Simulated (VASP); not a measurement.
# AlPt3 (Pm-3m) in VASP: electric field gradients with PBEsol

Aim: the electric field gradients of AlPt3 with PBEsol.

Program: VASP 6.6.1. These are calculated values, not measurements. Logs are shortened: lines on timing, memory, paths and dates and some standing lists are left out, and cuts for length are marked.

## 1. The crystal as given

The structure is cubic, space group Pm-3m (No. 221). Conventional cell: a = 3.876 Å, b = 3.876 Å, c = 3.876 Å, α = 90.00°, β = 90.00°, γ = 90.00°. Around Al (site symmetry m-3m) lie 12 Pt at 2.74 Å. Around Pt (site symmetry 4/mmm) lie 4 Al at 2.74 Å and 8 Pt at 2.74 Å.

The cell comes from a database or a generator and needn't be the stable form of this composition.

## 2. Electric field gradients, PBEsol

File INCAR:

```
PREC = Accurate
ENCUT = 520
EDIFF = 1E-8
ISMEAR = -1
SIGMA = 0.15
LREAL = False
LASPH = True
NELM = 100
ALGO = Normal
ISIF = 2
LWAVE = False
LCHARG = False
GGA = PS
LEFG = True
NBANDS = 24
```

File KPOINTS:

```
regular mesh
0
Gamma
  12 12 12
```

File POSCAR:

```
AlPt3
1.0
    3.8758534577      0.0000000000      0.0000000000
    0.0000000000      3.8758534577      0.0000000000
    0.0000000000      0.0000000000      3.8758534577
Al Pt
1 3
Direct
    0.0000000000      0.0000000000      0.0000000000
    0.0000000000      0.5000000000      0.5000000000
    0.5000000000      0.5000000000      0.0000000000
    0.5000000000      0.0000000000      0.5000000000
```

Potentials or basis: VASP PAW PBE potentials, release 64 (Al, Pt).

Launch:

```
> cat potpaw_PBE.64/Al/POTCAR potpaw_PBE.64/Pt/POTCAR > POTCAR
> mpirun -np 1 vasp_std > vasp.out
```

OUTCAR:

```text
PREC = Accurate
   ENCUT = 520
   EDIFF = 1E-8
   ISMEAR = -1
   LREAL = False
   LASPH = True
   NELM = 100
   ISIF = 2
   GGA = PS

 ion  position               nearest neighbor table
   1  0.000  0.000  0.000-   2 2.74   3 2.74   4 2.74   2 2.74   4 2.74   2 2.74   3 2.74   2 2.74
                             3 2.74   4 2.74   4 2.74   3 2.74
   2  0.000  0.500  0.500-   1 2.74   3 2.74   4 2.74   1 2.74   3 2.74   1 2.74   4 2.74   1 2.74
                             3 2.74   4 2.74   3 2.74   4 2.74
   3  0.500  0.500  0.000-   1 2.74   2 2.74   4 2.74   2 2.74   4 2.74   1 2.74   4 2.74   4 2.74
                             1 2.74   2 2.74   2 2.74   1 2.74
   4  0.500  0.000  0.500-   1 2.74   2 2.74   3 2.74   1 2.74   3 2.74   2 2.74   3 2.74   3 2.74
                             1 2.74   2 2.74   1 2.74   2 2.74

  LATTYP: Found a simple cubic cell.
 ALAT       =     3.8758534577

  Lattice vectors:

 A1 = (   3.8758534577,   0.0000000000,   0.0000000000)
 A2 = (   0.0000000000,   3.8758534577,   0.0000000000)
 A3 = (   0.0000000000,   0.0000000000,   3.8758534577)

Analysis of symmetry for initial positions (statically):
=====================================================================
 Subroutine PRICEL returns:
 Original cell was already a primitive cell.

 Routine SETGRP: Setting up the symmetry group for a
 simple cubic supercell.

 Subroutine GETGRP returns: Found 48 space group operations
 (whereof 48 operations were pure point group operations)
 out of a pool of 48 trial point group operations.

The static configuration has the point symmetry O_h .

Analysis of symmetry for dynamics (positions and initial velocities):
=====================================================================
 Subroutine PRICEL returns:
 Original cell was already a primitive cell.

 Routine SETGRP: Setting up the symmetry group for a
 simple cubic supercell.

 Subroutine GETGRP returns: Found 48 space group operations
 (whereof 48 operations were pure point group operations)
 out of a pool of 48 trial point group operations.

The dynamic configuration has the point symmetry O_h .

 Subroutine INISYM returns: Found 48 space group operations
 (whereof 48 operations are pure point group operations),
 and found     1 'primitive' translations

----------------------------------------------------------------------------------------

                                     Primitive cell

  volume of cell :      58.2240

  direct lattice vectors                    reciprocal lattice vectors
     3.875853458  0.000000000  0.000000000     0.258007691  0.000000000  0.000000000
     0.000000000  3.875853458  0.000000000     0.000000000  0.258007691  0.000000000
     0.000000000  0.000000000  3.875853458     0.000000000  0.000000000  0.258007691

  length of vectors
     3.875853458  3.875853458  3.875853458     0.258007691  0.258007691  0.258007691

  position of ions in fractional coordinates (direct lattice)
     0.000000000  0.000000000  0.000000000
     0.000000000  0.500000000  0.500000000
     0.500000000  0.500000000  0.000000000
     0.500000000  0.000000000  0.500000000

  ion indices of the primitive-cell ions
   primitive index   ion index
                 1           1
                 2           2
                 3           3
                 4           4

----------------------------------------------------------------------------------------

 KPOINTS: regular mesh

Automatic generation of k-mesh.
 Grid dimensions read from file:
 generate k-points for:   12   12   12

 Generating k-lattice:

  Cartesian coordinates                     Fractional coordinates (reciprocal lattice)
     0.021500641  0.000000000  0.000000000     0.083333333  0.000000000  0.000000000
     0.000000000  0.021500641  0.000000000     0.000000000  0.083333333  0.000000000
     0.000000000  0.000000000  0.021500641     0.000000000  0.000000000  0.083333333

  Length of vectors
     0.021500641  0.021500641  0.021500641

  Shift w.r.t. Gamma in fractional coordinates (k-lattice)
     0.000000000  0.000000000  0.000000000

 Subroutine IBZKPT returns following result:
 ===========================================

 Found     84 irreducible k-points:

 Following reciprocal coordinates:
            Coordinates               Weight
  0.000000  0.000000  0.000000      1.000000
  0.083333  0.000000  0.000000      6.000000
  0.166667  0.000000  0.000000      6.000000
  0.250000  0.000000  0.000000      6.000000
  0.333333  0.000000  0.000000      6.000000
  0.416667  0.000000  0.000000      6.000000
[... 16 lines left out ...]
  0.333333  0.333333  0.000000     12.000000
  0.416667  0.333333  0.000000     24.000000
 [... further k-points ...]
   k-points           NKPTS =     84   k-points in BZ     NKDIM =     84   number of bands    NBANDS=     24
   number of dos      NEDOS =    301   number of ions     NIONS =      4
   total plane-waves  NPLWV =  27000
   dimension x,y,z NGX =    30 NGY =   30 NGZ =   30
   dimension x,y,z NGXF=    60 NGYF=   60 NGZF=   60
   ions per type =               1   3
   NGX,Y,Z   is equivalent  to a cutoff of  12.87, 12.87, 12.87 a.u.
   NGXF,Y,Z  is equivalent  to a cutoff of  25.74, 25.74, 25.74 a.u.
 SYSTEM =  unknown system
   PREC   = accura    normal or accurate (medium, high low for compatibility)
   ISTART =      0    job   : 0-new  1-cont  2-samecut
   ICHARG =      2    charge: 1-file 2-atom 10-const
   ISPIN  =      1    spin polarized calculation?
   LNONCOLLINEAR =      F non collinear calculations
   LSORBIT =      F    spin-orbit coupling
   LASPH  =      T    aspherical Exc in radial PAW
   ENCUT  =  520.0 eV  38.22 Ry    6.18 a.u.   7.21  7.21  7.21*2*pi/ulx,y,z
   NELM   =    100;   NELMIN=  2; NELMDL= -5     # of ELM steps
   EDIFF  = 0.1E-07   stopping-criterion for ELM
   LREAL  =      F    real-space projection
   EDIFFG = 0.1E-06   stopping-criterion for IOM
   NSW    =      0    number of steps for IOM
   IBRION =     -1    ionic relax: 0-MD 1-quasi-New 2-CG
   NFREE  =      0    steps in history (QN), initial steepest desc. (CG)
   ISIF   =      2    stress and relaxation
   ISYM   =      2    0-nonsym 1-usesym 2-fastsym
   POTIM  = 0.5000    time-step for ionic-motion
   TEBEG  =    0.0;   TEEND  =   0.0 temperature during run
   PSTRESS=    0.0 pullay stress
   NELECT =      33.0000    total number of electrons
   NUPDOWN=      -1.0000    fix difference up-down
   EMIN   =  10.00;   EMAX   =-10.00  energy-range for DOS
   EFERMI =   0.00;   METHOD = LEGACY
   ISMEAR =    -1;   SIGMA  =   0.15  broadening in eV -4-tet -1-fermi 0-gaus
   EFERMI_NEDOS =   21; number of points for ismear=-14 and -15
   IALGO  =     38    algorithm
   IMIX   =      4    mixing-type and parameters
     AMIX     =   0.40;   BMIX     =  1.00
     AMIX_MAG =   1.60;   BMIX_MAG =  1.00
  volume/ion in A,a.u.               =      14.56        98.23
  Fermi-wavevector in a.u.,A,eV,Ry     =   1.354811  2.560222 24.973678  1.835514
  Thomas-Fermi vector in A             =   2.481952
   LORBIT       =      0    0 simple, 1 ext, 2 COOP (PROOUT), +10 PAW based schemes
   GGA     = PS    functional components
   LHFCALC =     F    Hartree Fock is set to
   AEXX    =    0.0000 exact exchange contribution
   IVDW    =     0    specifies the selected vdW correction
   LEPSILON=     F    determine dielectric tensor
   LRPA    =     F    only Hartree local field effects (RPA)
 non-spin polarized calculation
  energy-cutoff  :      520.00
  volume of cell :       58.22
 maximum number of plane-waves:      1596
 NGX is ok and might be reduce to    30
   NGX = 15   NGY = 15   NGZ = 15

 number of electron      32.9999992 magnetization

 Free energy of the ion-electron system (eV)
  ---------------------------------------------------
  ext. energy  EPLUGINS =         0.00000000
  ---------------------------------------------------
  free energy    TOTEN  =       -27.90408576 eV

  energy without entropy =      -27.73507367  energy(sigma->0) =      -27.81957971

 E-fermi :  10.9647     XC(G=0): -13.0573

 val. band max:       10.9456520470   @ k =   0.2500   0.1667   0.1667
 cond. band min:      10.9669033435   @ k =   0.3333   0.1667   0.0000
 fundamental gap:      0.0212512965
 Fermi energy:        10.9647416548

 k-point     1 :       0.0000    0.0000    0.0000
  band No.  band energies     occupation
      1       0.1096      2.00000
      2       3.4895      2.00000
      3       4.8762      2.00000
      4       4.8762      2.00000
      5       4.8807      2.00000
      6       4.8807      2.00000
[... 16 lines left out ...]
     23      19.9728      0.00000
     24      19.9728      0.00000

 k-point     2 :       0.0833    0.0000    0.0000
  band No.  band energies     occupation
      1       0.1978      2.00000
      2       3.5496      2.00000
      3       4.8599      2.00000
      4       4.9072      2.00000
      5       4.9246      2.00000
      6       4.9246      2.00000
[... 16 lines left out ...]
     23      20.0519      0.00000
     24      20.0519      0.00000

 k-point     3 :       0.1667    0.0000    0.0000
  band No.  band energies     occupation
      1       0.4591      2.00000
      2       3.7194      2.00000
      3       4.7982      2.00000
      4       4.9828      2.00000
      5       5.0530      2.00000
      6       5.0530      2.00000
[... 16 lines left out ...]
     23      20.0833      0.00000
     24      20.0833      0.00000
[... 514 lines left out ...]
 k-point    23 :       0.3333    0.3333    0.0000
  band No.  band energies     occupation
      1       2.5908      2.00000
      2       4.6851      2.00000
      3       4.8575      2.00000
      4       5.4186      2.00000
      5       5.6425      2.00000
      6       5.8799      2.00000
[... 16 lines left out ...]
     23      20.1285      0.00000
     24      20.8320      0.00000

 k-point    24 :       0.4167    0.3333    0.0000
  band No.  band energies     occupation
      1       3.1480      2.00000
      2       4.3502      2.00000
      3       4.9508      2.00000
      4       5.5487      2.00000
      5       5.7537      2.00000
      6       6.0475      2.00000
[... 16 lines left out ...]
     23      19.9715      0.00000
     24      20.7914      0.00000

 [... further k-points ...]

------------------------ aborting loop because EDIFF is reached ----------------------------------------

  FORCE on cell =-STRESS in cart. coord.  units (eV):
  Direction    XX          YY          ZZ          XY          YZ          ZX
  --------------------------------------------------------------------------------------
  -------------------------------------------------------------------------------------
  Total       -0.1082356     -0.1082356     -0.1082356     -0.0000000     -0.0000000     -0.0000000
  in kB       -2.9783690     -2.9783690     -2.9783690     -0.0000000     -0.0000000     -0.0000000
  external PRESSURE =      -2.9783690 kB  Pullay stress =       0.0000000 kB

 VOLUME and BASIS-vectors are now :
 -----------------------------------------------------------------------------
  energy-cutoff  :      520.00
  volume of cell :       58.22
      direct lattice vectors                 reciprocal lattice vectors
     3.875853458  0.000000000  0.000000000     0.258007691  0.000000000  0.000000000
     0.000000000  3.875853458  0.000000000     0.000000000  0.258007691  0.000000000
     0.000000000  0.000000000  3.875853458     0.000000000  0.000000000  0.258007691

 POSITION                                       TOTAL-FORCE (eV/Angst)
 -----------------------------------------------------------------------------------
      0.00000      0.00000      0.00000         0.000000      0.000000      0.000000
      0.00000      1.93793      1.93793         0.000000      0.000000      0.000000
      1.93793      1.93793      0.00000         0.000000      0.000000      0.000000
      1.93793      0.00000      1.93793         0.000000      0.000000      0.000000
 -----------------------------------------------------------------------------------
    total drift:                                0.000000      0.000000     -0.000000

  FREE ENERGIE OF THE ION-ELECTRON SYSTEM (eV)
  ---------------------------------------------------
  free  energy   TOTEN  =       -27.9040857577 eV

  energy  without entropy=      -27.7350736689  energy(sigma->0) =      -27.81957971

 Electric field gradients (V/A^2)
---------------------------------------------------------------------
 ion       V_xx      V_yy      V_zz      V_xy      V_xz      V_yz
---------------------------------------------------------------------
   1       0.000     0.000     0.000    -0.000    -0.000     0.000
   2    -129.391    64.695    64.695     0.000    -0.000     0.000
   3      64.695    64.695  -129.391     0.000    -0.000    -0.000
   4      64.695  -129.391    64.695     0.000     0.000    -0.000
---------------------------------------------------------------------

 Electric field gradients after diagonalization (V/A^2)
 (convention: |V_zz| > |V_xx| > |V_yy|)
----------------------------------------------------------------------
 ion       V_xx      V_yy      V_zz     asymmetry (V_yy - V_xx)/ V_zz
----------------------------------------------------------------------
   1       0.000     0.000     0.000      -0.131
   2      64.695    64.695  -129.391       0.000
   3      64.695    64.695  -129.391       0.000
   4      64.695    64.695  -129.391       0.000
----------------------------------------------------------------------

           NMR quadrupolar parameters

 Cq : quadrupolar parameter    Cq=e*Q*V_zz/h
 eta: asymmetry parameters     (V_yy - V_xx)/ V_zz
 Q  : nuclear electric quadrupole moment in mb (millibarn)
----------------------------------------------------------------------
 ion       Cq(MHz)       eta       Q (mb)
----------------------------------------------------------------------
   1       0.000      -0.131       1.000
   2      -0.313       0.000       1.000
   3      -0.313       0.000       1.000
   4      -0.313       0.000       1.000
----------------------------------------------------------------------
```

Run time: 74 s. Hardware: 1 thread of Intel Xeon 6975P-C (Granite Rapids), shared host; peak memory 0.24 GiB.

What came out:

* Free energy: -27.9041 eV
* Pressure: -0.3 GPa
* Band gap on the k mesh: none (metal or under the smearing width)

Electric field gradients, principal values (V/Å²):
```tsv
atom	Vxx	Vyy	Vzz
1 Al	0.000	0.000	0.000
2 Pt	64.695	64.695	-129.391
3 Pt	64.695	64.695	-129.391
4 Pt	64.695	64.695	-129.391
```

Caveat: the PAW data sets were made with another functional, which shifts forces and pressure a little. The run has no spin-orbit coupling, so splittings on Pt are missing.
